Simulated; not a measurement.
# Ba2N: response to strain

Ba2N is deformed so: zz strain of -1 %. What stress and forces result, by LAPW, PAW and all-electron datasets made for the crystal?

Program: an electronic-structure code. Level of theory: DFT LDA, scalar-relativistic. These are calculated values, not measurements.

## 1. Starting point

The structure is trigonal, space group R-3m (No. 166). The conventional cell has a = 3.991 Å, b = 3.991 Å, c = 22.079 Å, α = 90.00°, β = 90.00°, γ = 120.00°. Ba (site symmetry 3m) is surrounded by 3 N at 2.73 Å. N (site symmetry -3m) has 6 Ba at 2.73 Å as nearest neighbours.

As a file:

```
Ba N
1.0
     1.99540    1.15204    7.35967
    -1.99540    1.15204    7.35967
     0.00000   -2.30409    7.35967
Ba N
2 1
Direct
  0.26690 0.26690 0.26690
  0.73310 0.73310 0.73310
  0.00000 0.00000 0.00000
```

Atoms are numbered in the order of the input: Ba1, Ba2, N3.

## 2. After the deformation

Space group R-3m before, R-3m after.

## 3. All-electron LAPW

input.yaml

```yaml
crystal:
  lattice:
    - [1.9953990947, 1.1520442045, 7.2860733]
    - [-1.9953990947, 1.1520442045, 7.2860733]
    - [0.0, -2.3040884089, 7.2860733]
  atoms:
    - { symbol: Ba, position: [0.2669, 0.2669, 0.2669] }
    - { symbol: Ba, position: [0.7331, 0.7331, 0.7331] }
    - { symbol: "N", position: [0.0, 0.0, 0.0] }
kpoints:
  mp_grid: { grid: [9, 9, 9] }
  band_path:
    path:
      - [0.0, 0.0, 0.0]
      - [0.5, 0.5, 0.5]
      - [0.8166662366, 0.1833337634, 0.5]
      - [0.5, -0.1833337634, 0.1833337634]
      - [0.5, 0.0, 0.0]
      - [0.0, 0.0, 0.0]
      - [0.3416668817, -0.3416668817, 0.0]
      - [0.6583331183, 0.0, 0.3416668817]
      - [0.5, 0.0, 0.5]
    npoints: 5
scf:
  occupations: { method: fermi_dirac, width: 0.02 }
hamiltonian:
  xc: lda
  pseudopotentials: { kind: all_electron, lapw: { basis_error: 0.001 } }
output:
  forces: true
  stress: true
  eigenvalues: true
```

On the command line:

```
$ dft run input.yaml --threads 1 --pin off --max-ram 4096MiB --backend cpu --events-out ev --progress --plain --runs-dir out
```

The program printed:

```text
LAPW: plane waves up to 7.143 Å⁻¹, error target 1.0e-3 eV per atom; small_component_spin mean_spin; N in spheres of 1.264 Å, 5 of its electrons in bands, Dirac shells []; Ba in spheres of 1.460 Å, 28 of its electrons in bands, Dirac shells []
Engine: dft
Pseudopotentials: kind: all_electron
Pseudopotential: Ba, LAPW, valence charge 28, Koelling and Harmon's equation, gaussian nucleus
Pseudopotential: N, LAPW, valence charge 5, Koelling and Harmon's equation, gaussian nucleus
Functional definition: SPW92
  exchange = slater_x
  correlation = pw_c
Crystal: 3 atoms, lattice volume = 100.495 Å³
Basis set: ecut = 194.3758624639531 eV, 611 PW (Γ), FFT grids on a1−a3, a2−a3, a3, exchange–correlation at level 2
Bands: 37, of which v1, the nominal top of the filled ones, is band 31 counted from 1 (30 counted from 0)
Symmetry: 12 space group operations
Space group: R-3m (ITA 166), of the structure as read, at distance tolerance 4.6e-5 Å
k-points: 85 of 729
Non-local potential: Ba, projectors of the file, none
Non-local potential: N, projectors of the file, none
Initial density: superposition of atomic densities (chi_scale 0.1, normalization cell, long waves kept (reshape's long-wave potential 0.27 eV rms))
Initial wavefunctions: plane waves of lowest kinetic energy (no species holds an atomic orbital)
Functional: x = slater, c = lda
iter 1 solved again at ethr=3.01e-2 eV; its pass at ethr=1.00e-1 eV (dr2=1.84e1 eV) is discarded
SCF iter   1: F=—  HF=-443892.837688 eV  |F-HF|=—  |Δ(HF+E_count)|=         —  Δρ=6.44e-2  dr2=1.84e1  ethr=3.01e-2  ⟨swp⟩=2.0  Hψ=20556  notcnv=0
preconditioner: auto → LDOS  [metal: Δε(μ)=0.014 eV  Ē_g=12.424 eV  σ=0.020 eV  W_gap=0.17  n_scr=28 (ndim 8)  ℏωp=16.1 eV  f_vac=0.025  D(μ)=3.77/eV (n_scr^D=30)  β→1.0]
SCF iter   2: F=—  HF=-443901.923251 eV  |F-HF|=—  |Δ(HF+E_count)|=    9.09e0  Δρ=1.32e-1  dr2=5.10e1  ethr=3.01e-2  ⟨swp⟩=3.8  Hψ=10271  notcnv=0  recentre
SCF iter   3: F=—  HF=-443887.591461 eV  |F-HF|=—  |Δ(HF+E_count)|=    1.43e1  Δρ=2.77e-2  dr2=4.08e0  ethr=3.01e-2  ⟨swp⟩=3.0  Hψ=10109  notcnv=0
iter 4 solved again at ethr=1.77e-4 eV; its pass at ethr=6.68e-3 eV (dr2=1.08e-1 eV) is discarded
SCF iter   4: F=—  HF=-443886.817123 eV  |F-HF|=—  |Δ(HF+E_count)|=   7.74e-1  Δρ=7.83e-3  dr2=1.07e-1  ethr=1.77e-4  ⟨swp⟩=2.1  Hψ=18123  notcnv=0
SCF iter   5: F=—  HF=-443886.733682 eV  |F-HF|=—  |Δ(HF+E_count)|=         —  Δρ=6.13e-3  dr2=4.51e-2  ethr=1.76e-4  ⟨swp⟩=3.0  Hψ=11500  notcnv=0
the basis was enlarged: its passes take 5.7 MiB over the memory plan, 1 of 1 planned eigensolver slots
SCF iter   6: F=—  HF=-443886.726110 eV  |F-HF|=—  |Δ(HF+E_count)|=   7.57e-3  Δρ=1.39e-3  dr2=3.36e-3  ethr=7.40e-5  ⟨swp⟩=3.0  Hψ=11033  notcnv=0
SCF iter   7: F=—  HF=-443886.725756 eV  |F-HF|=—  |Δ(HF+E_count)|=   3.55e-4  Δρ=6.96e-4  dr2=9.29e-4  ethr=5.51e-6  ⟨swp⟩=2.2  Hψ=10440  notcnv=0
SCF iter   8: F=—  HF=-443886.725333 eV  |F-HF|=—  |Δ(HF+E_count)|=   4.22e-4  Δρ=4.48e-4  dr2=5.52e-4  ethr=1.52e-6  ⟨swp⟩=2.3  Hψ=10274  notcnv=0
SCF iter   9: F=—  HF=-443886.725209 eV  |F-HF|=—  |Δ(HF+E_count)|=   1.24e-4  Δρ=5.69e-5  dr2=1.73e-5  ethr=9.05e-7  ⟨swp⟩=3.0  Hψ=10409  notcnv=0
SCF iter  10: F=—  HF=-443886.725202 eV  |F-HF|=—  |Δ(HF+E_count)|=   7.40e-6  Δρ=2.44e-5  dr2=1.19e-6  ethr=2.84e-8  ⟨swp⟩=2.8  Hψ=10252  notcnv=0
SCF iter  11: F=-443886.725201 eV  HF=-443886.725201 eV  |F-HF|=3.61e-9  |Δ(HF+E_count)|=   4.87e-7  Δρ=4.07e-6  dr2=2.80e-8  ethr=1.95e-9  ⟨swp⟩=3.0  Hψ=10440  notcnv=0
SCF 1 converged in 11 iterations: F = -443886.725201 eV  dr2 = 2.80e-8
NSCF: frozen V_eff on 41 k-points
SCF converged after 11 iterations
Free energy (F): -443886.725201 eV
Harris-Foulkes:  -443886.725201 eV  (|F-HF|=3.61e-9)
Internal energy: -443886.722719 eV  (E = F + TS)
E sigma→0 (E₀):  -443886.723960 eV
Entropy (-TS):   -0.002482 eV (-0.827 meV/atom)
Fermi energy:    10.319681 eV
--- Per-component energies (eV) ---
  E_band       = -4388.445602
  E_kinetic    = 472743.218830
  E_xc         = -10621.877759
  E_electrostatic = -906008.063790  (all electrons and nuclei)
  E_smearing   = -0.002482  (= −TS)
  E_closure    = 0.000000  (closes the sum)
  E_atoms      = -443871.429642  (free atoms, spherical and without spin; not in F)
  Σ components = -443886.725201   (vs F -443886.725201, Δ=0.00e0)
  Basis errors (estimates in eV, not in F): energy 4.3e-4 per atom: plane waves 3.9e-4 (2.3e-4 summed), levels above the bands 4.8e-87, relativity 7.5e-9, radial functions 4.0e-5, core shells 7.1e-7; eigenvalues (radial functions only) 6.4e-6; not estimated: angular momenta, meshes, grids; target (lapw.basis_error) 1.0e-3; muffin-tin radii N 1.264 Å, Ba 1.460 Å
--- Forces (eV/Å), atoms counted from 1 ---
  atom   1  Ba     0.00000000     0.00000000     0.12817572
  atom   2  Ba     0.00000000    -0.00000000    -0.12817572
  atom   3  N      0.00000000     0.00000000     0.00000000
  max |Σ_I F_I| component: 8.22e-32 eV/Å
--- Stress (GPa, compression-positive) ---
       -2.217925       0.000000       0.000000
        0.000000      -2.217925       0.000000
        0.000000       0.000000      -0.338334
  P = ⅓ Tr σ = -1.5914 GPa (-15.914 kbar)
--- Band table (eV; the first three rows and the last of 85) ---
  k-point 0: bands = ["-226.6946", "-226.6946", "-164.0814", "-164.0814", "-164.0814", "-164.0814", "-164.0724", "-164.0724", "-73.2199", "-73.2199", "-73.2198", "-73.2198", "-73.2109", "-73.2109", "-73.2058", "-73.2058", "-73.2057", "-73.2057", "-17.8103", "-17.6033", "-4.3019", "-2.5174", "-2.5174", "-2.4103", "-2.3754", "-2.3754", "-0.6289", "7.3762", "8.1727", "8.1727", "8.8033", "12.1019", "12.2511", "12.6823", "12.6823", "14.4628", "14.4628"]
  k-point 1: bands = ["-226.6946", "-226.6946", "-164.0814", "-164.0814", "-164.0814", "-164.0814", "-164.0724", "-164.0724", "-73.2199", "-73.2199", "-73.2198", "-73.2198", "-73.2109", "-73.2109", "-73.2058", "-73.2058", "-73.2057", "-73.2057", "-17.7905", "-17.5947", "-4.2802", "-2.7192", "-2.5723", "-2.5386", "-2.3841", "-2.3830", "-0.5409", "7.5879", "7.9537", "8.2402", "9.2804", "11.7407", "12.2650", "12.5884", "12.8517", "13.6379", "14.2933"]
  k-point 2: bands = ["-226.6946", "-226.6946", "-164.0814", "-164.0814", "-164.0814", "-164.0814", "-164.0724", "-164.0724", "-73.2199", "-73.2199", "-73.2198", "-73.2198", "-73.2109", "-73.2108", "-73.2058", "-73.2058", "-73.2057", "-73.2057", "-17.7381", "-17.5743", "-4.2659", "-3.1136", "-2.7973", "-2.6907", "-2.4194", "-2.4051", "-0.4559", "7.7649", "8.2371", "8.3884", "9.8208", "11.1636", "12.1316", "12.7336", "13.1666", "13.2834", "14.4778"]
  k-point 84: bands = ["-226.6946", "-226.6946", "-164.0814", "-164.0814", "-164.0814", "-164.0814", "-164.0724", "-164.0724", "-73.2199", "-73.2199", "-73.2198", "-73.2198", "-73.2109", "-73.2108", "-73.2058", "-73.2058", "-73.2057", "-73.2057", "-17.7853", "-17.6003", "-4.2274", "-2.7487", "-2.5708", "-2.5373", "-2.4606", "-2.3847", "-0.4969", "7.5095", "8.1413", "8.2437", "9.6358", "11.1103", "11.7044", "12.9778", "13.0466", "13.4777", "14.0729"]
```

Run time: 46 s. Hardware: 1 thread of Intel Xeon Platinum 8488C (Sapphire Rapids), shared host; peak memory 0.59 GiB.

Result: pressure -1.59 GPa; no gap; largest force 0.128 eV/Å.

## 4. PAW with frozen cores

input.yaml

```yaml
crystal:
  lattice:
    - [1.9953990947, 1.1520442045, 7.2860733]
    - [-1.9953990947, 1.1520442045, 7.2860733]
    - [0.0, -2.3040884089, 7.2860733]
  atoms:
    - { symbol: Ba, position: [0.2669, 0.2669, 0.2669] }
    - { symbol: Ba, position: [0.7331, 0.7331, 0.7331] }
    - { symbol: "N", position: [0.0, 0.0, 0.0] }
kpoints:
  mp_grid: { grid: [9, 9, 9] }
scf:
  occupations: { method: fermi_dirac, width: 0.02 }
hamiltonian:
  xc: lda
  pseudopotentials: { kind: paw }
output:
  forces: true
  stress: true
  eigenvalues: true
  efg: { contact_densities: true }
```

On the command line:

```
$ dft run input.yaml --threads 1 --pin off --max-ram 4096MiB --backend cpu --events-out ev --progress --plain --runs-dir out
```

The program printed:

```text
basis.fft_grid_basis auto: the FFT boxes are laid along the combinations [[1, 0, -1], [0, 1, -1], [0, 0, 1]] of the cell's own vectors, 3.991, 3.991 and 7.642 Å long. The dense box has 27×27×54 points. Along the cell's own vectors, as sized, it would have 54×54×54, 4.00 times as many. Of the 12 symmetry operations that the crystal satisfies within crystal.symmetry.tolerance (time reversal apart; of a slab, those that keep its plane) the dense box along the cell's own vectors carries 12, and the one as laid loses 8 of those. basis.fft_grid_basis: typed keeps the cell's own vectors: state it where this run's energies or levels are differenced outside the engine with another run's, or held beside a run that keeps those vectors.
Ba: output.efg is read without spin–orbit coupling, which moves field gradients at and beside such atoms by some per cent and up to a factor of two; PAW files take it under magnetization.noncollinear and magnetization.spin_orbit
Engine: dft
Pseudopotentials: kind: paw
Pseudopotential: Ba, paw, valence charge 10, recommended cutoff 420 eV (normal)
Pseudopotential: N, paw, valence charge 5, recommended cutoff 420 eV (normal)
Functional definition: SPW92
  exchange = slater_x
  correlation = pw_c
Crystal: 3 atoms, lattice volume = 100.495 Å³
Basis set: ecut = 420 eV, 1987 PW (Γ), FFT grids on a1−a3, a2−a3, a3
Bands: 17, of which v1, the nominal top of the filled ones, is band 13 counted from 1 (12 counted from 0)
Symmetry: 12 space group operations
Space group: R-3m (ITA 166), of the structure as read, at distance tolerance 4.6e-5 Å
k-points: 85 of 729
Non-local potential: Ba, projectors of the file, l = 0: 3, l = 1: 2, l = 2: 2, l = 3: 2
Non-local potential: N, projectors of the file, l = 0: 2, l = 1: 2, l = 2: 1
PAW form: soft (Blöchl's): semilocal exchange-correlation on the pseudo side does not see the compensation charge
PAW frozen core: Ba, regenerated for the run's functional, and the local potential with it (the file was generated under x = pbe(κ = 0.804, μ = 0.2195149727645171), c = pbe(β = 0.06672455060314922))
PAW frozen core: N, regenerated for the run's functional, and the local potential with it (the file was generated under x = pbe(κ = 0.804, μ = 0.2195149727645171), c = pbe(β = 0.06672455060314922))
PAW one-centre angular grid: Ba, 194 points (default); XC on 64 Gauss nodes
PAW one-centre angular grid: N, 110 points (default); XC on 64 Gauss nodes
Initial density: superposition of atomic densities (neutral atoms: chi_scale 0, normalization atom), corrected by the library's trained network
Initial wavefunctions: pseudopotential atomic-orbital guess
Functional: x = slater, c = lda
SCF iter   1: F=—  HF=-11934.736910 eV  |F-HF|=—  |Δ(HF+E_count)|=         —  Δρ=1.16e-2  dr2=2.29e-1  ethr=1.77e-3  ⟨swp⟩=7.7  Hψ=9314  notcnv=0
preconditioner: auto → Kerker (q_TF=auto, 2.164 Å⁻¹)  [metal: Δε(μ)=0.017 eV  Ē_g=10.888 eV  σ=0.020 eV  W_gap=0.20  n_scr=22 (ndim 8)  ℏωp=17.0 eV  f_vac=0.000  D(μ)=2.37/eV (n_scr^D=16)]
SCF iter   2: F=—  HF=-11934.705501 eV  |F-HF|=—  |Δ(HF+E_count)|=   3.14e-2  Δρ=5.98e-3  dr2=2.72e-2  ethr=9.17e-4  ⟨swp⟩=2.5  Hψ=2863  notcnv=0  defer=4
SCF iter   3: F=—  HF=-11934.700435 eV  |F-HF|=—  |Δ(HF+E_count)|=   5.07e-3  Δρ=1.72e-3  dr2=3.02e-3  ethr=1.09e-4  ⟨swp⟩=2.3  Hψ=2175  notcnv=0  defer=4
SCF iter   4: F=—  HF=-11934.699893 eV  |F-HF|=—  |Δ(HF+E_count)|=   5.42e-4  Δρ=3.15e-4  dr2=2.39e-4  ethr=1.21e-5  ⟨swp⟩=2.8  Hψ=2153  notcnv=0  defer=4
SCF iter   5: F=—  HF=-11934.699888 eV  |F-HF|=—  |Δ(HF+E_count)|=   5.46e-6  Δρ=8.21e-5  dr2=1.04e-5  ethr=9.57e-7  ⟨swp⟩=2.0  Hψ=1665  notcnv=0  defer=4
SCF iter   6: F=—  HF=-11934.699890 eV  |F-HF|=—  |Δ(HF+E_count)|=   2.07e-6  Δρ=1.95e-5  dr2=7.57e-7  ethr=4.16e-8  ⟨swp⟩=2.6  Hψ=2342  notcnv=0  defer=4
SCF iter   7: F=-11934.699890 eV  HF=-11934.699890 eV  |F-HF|=1.78e-8  |Δ(HF+E_count)|=   2.81e-8  Δρ=4.07e-6  dr2=4.38e-8  ethr=4.00e-10  ⟨swp⟩=6.3  Hψ=7382  notcnv=0
SCF 1 converged in 7 iterations: F = -11934.699890 eV  dr2 = 4.38e-8
SCF converged after 7 iterations
Free energy (F): -11934.699890 eV
Harris-Foulkes:  -11934.699890 eV  (|F-HF|=1.78e-8)
Internal energy: -11934.697413 eV  (E = F + TS)
E sigma→0 (E₀):  -11934.698651 eV
Entropy (-TS):   -0.002477 eV (-0.826 meV/atom)
Fermi energy:    7.998848 eV
--- Per-component energies (eV) ---
  E_band       = -106.508791
  E_kinetic    = 466.260977
  E_local      = -1184.828143  (includes V_loc(G=0)·N_el)
  E_nonlocal   = 168.042340
  E_hartree    = 444.339306
  E_xc         = -393.491946
  E_vxc        = -348.099388  (∫ρ·V_xc dr)
  E_paw        = -10232.912700  (= ΣΔE_a)
  E_vpaw       = -96.559136  (= ΣTr[D̂ρ^β])
  E_aug_tail   = 0.000081  (compensation charges beyond the density's cutoff)
  E_ewald      = -1202.752402
  E_core_change = 0.645075  (= ΣΔE_core)
  E_smearing   = -0.002477  (= −TS)
  E_closure    = -0.000000  (closes the sum)
  Σ components = -11934.699890   (vs F -11934.699890, Δ=0.00e0)
--- Forces (eV/Å), atoms counted from 1 ---
  atom   1  Ba    -0.00000000     0.00000000     0.12923702
  atom   2  Ba    -0.00000000    -0.00000000    -0.12923702
  atom   3  N     -0.00000000     0.00000000     0.00000000
  max |Σ_I F_I| component: 2.89e-18 eV/Å
--- Stress (GPa, compression-positive) ---
       -2.224813       0.000000       0.000000
        0.000000      -2.224813       0.000000
        0.000000       0.000000      -0.345732
  P = ⅓ Tr σ = -1.5985 GPa (-15.985 kbar)
--- PAW observables at the nuclei: V_zz in 10²¹ V/m², potentials from the cell's mean, atoms counted from 1 ---
  atom   1  Ba V_zz =    -5.087261   η = 0.0000   by run symmetry: allowed
            electrostatic potential = -9622.992250 V   contact ρ = 2057522.917710 e/Å³
  atom   2  Ba V_zz =    -5.087261   η = 0.0000   by run symmetry: allowed
            electrostatic potential = -9622.992250 V   contact ρ = 2057522.917710 e/Å³
  atom   3  N  V_zz =    +0.188683   η = 0.0000   by run symmetry: allowed
            electrostatic potential = -516.604103 V   contact ρ = 1393.815754 e/Å³
--- Band table (eV; the first three rows and the last of 85) ---
  k-point 0: bands = ["-20.1323", "-19.9253", "-6.6232", "-4.8385", "-4.8385", "-4.7309", "-4.6967", "-4.6967", "-2.9510", "5.0554", "5.8519", "5.8519", "6.4819", "9.7808", "9.9297", "10.3621", "10.3621"]
  k-point 1: bands = ["-20.1125", "-19.9166", "-6.6016", "-5.0402", "-4.8934", "-4.8598", "-4.7048", "-4.7042", "-2.8630", "5.2670", "5.6329", "5.9195", "6.9592", "9.4198", "9.9439", "10.2677", "10.5314"]
  k-point 2: bands = ["-20.0601", "-19.8963", "-6.5874", "-5.4346", "-5.1183", "-5.0119", "-4.7406", "-4.7258", "-2.7780", "5.4443", "5.9164", "6.0677", "7.4997", "8.8429", "9.8106", "10.4123", "10.8460"]
  k-point 84: bands = ["-20.1072", "-19.9223", "-6.5488", "-5.0696", "-4.8919", "-4.8584", "-4.7815", "-4.7059", "-2.8190", "5.1887", "5.8206", "5.9230", "7.3147", "8.7887", "9.3834", "10.6576", "10.7259"]
```

It took 8.7 s on 1 thread of Intel Xeon Platinum 8488C (Sapphire Rapids), shared host; peak memory 0.51 GiB.

Read from it: pressure -1.60 GPa; no gap; largest force 0.129 eV/Å; Vzz Ba1 -5.09 (η = 0.00), N3 0.19 (η = 0.00) (10²¹ V/m²).

[end of part 1 of 2]
